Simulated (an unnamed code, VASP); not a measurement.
## FeO2: VASP beside the unnamed code

Contents of INCAR:

```
SYSTEM = FeO2
PREC = Accurate ; ENCUT = 520
EDIFF = 1E-7 ; ISMEAR = -1
SIGMA = 0.05 ; LREAL = .False.
LASPH = .True. ; NELM = 120
ALGO = Normal ; ISIF = 2
LWAVE = .False. ; LCHARG = .False.
ISPIN = 2 ; MAGMOM = 3 0 0
LORBIT = 11 ; LMAXMIX = 4
GGA = PE ; NBANDS = 21
```

KPOINTS

```
Automatic mesh
0
Gamma
  10 10 10
  0 0 0
```

Contents of POSCAR:

```
FeO2
1.0
    1.4653177155      0.8460015775      4.8206789220
   -1.4653177155      0.8460015775      4.8206789220
    0.0000000000     -1.6920031551      4.8206789220
Fe O
1 2
Direct
    0.5000000000      0.5000000000      0.5000000000
    0.2320840000      0.2320840000      0.2320840000
    0.7679160000      0.7679160000      0.7679160000
```

File input.yaml:

```yaml
crystal:
  lattice:
    - [1.4653177155, 0.8460015775, 4.820678922]
    - [-1.4653177155, 0.8460015775, 4.820678922]
    - [0.0, -1.6920031551, 4.820678922]
  atoms:
    - { symbol: Fe, position: [0.5, 0.5, 0.5], spin: 3.0 }
    - { symbol: O, position: [0.232084, 0.232084, 0.232084] }
    - { symbol: O, position: [0.767916, 0.767916, 0.767916] }
hamiltonian:
  xc: pbe
  pseudopotentials: { kind: paw }
magnetization:
  spin_polarized: true
kpoints:
  mp_grid: { grid: [10, 10, 10] }
scf:
  occupations: { method: fermi_dirac, width: 0.05 }
output:
  forces: true
  stress: true
  eigenvalues: true
```

Change from the starting cell: volume scaled by 0.94.

Alike in both runs: task single point; functional PBE; k mesh 10 × 10 × 10; occupations fermi-dirac, width 0.05 eV; collinear spin, ferromagnetic start.

```csv
,VASP,unnamed code
version,VASP 6.6.1,unnamed code
potentials or method,"VASP PAW PBE potentials, release 64 (Fe, O)",unnamed-code PAW
plane-wave cutoff (eV),520,420
valence electrons in the cell,20,28
```

```csv
,VASP,unnamed code,unnamed code less VASP
gap on the k mesh at the Fermi level (eV),none,none,-
pressure (GPa),-11.5,-12.5,-1.07
largest component of the traceless stress (GPa),6.66,7.28,+0.617
rms of the force components (eV/Å),0.292,0.328,+0.0367
net moment per atom (μB),0.67,0.67,0.000
size of the moment on the site where the two differ most (μB),1.83,1.69,-0.145
```

Site moments also hang on the region over which each program counts them. Atom by atom the forces differ by 0.037 eV/Å (rms over components). A gap of «none» marks a metal or a gap that the smearing closes. The two sets of potentials don't hold the same shells in valence.

Caveats: a cell with one magnetic atom can't hold antiferromagnetic order, which such compounds often take; semilocal functionals often make such compounds metallic where correlation or magnetic order opens a gap, which also shifts bond lengths; the pressure holds a Pulay correction of +0.7 GPa for the finite cutoff (unnamed code).

Run times:

|  | VASP | unnamed code |
| --- | --- | --- |
| wall time | not given | 8 s |
| run on | 1 core | 2 threads |
| processor | Intel Xeon Platinum 8488C (Sapphire Rapids) | Arm Neoverse V1 |
| launch command | `mpirun -np 1 vasp_std > vasp.out` | `dft run input.yaml --threads 2 --pin off --max-ram 5120MiB --backend cpu --events-out ev --progress --plain --runs-dir out` |

Each run was timed once on a shared host, so it is rough. A run may also have computed things that aren't shown. The unnamed code was a development build. These times show the scale of the cost.
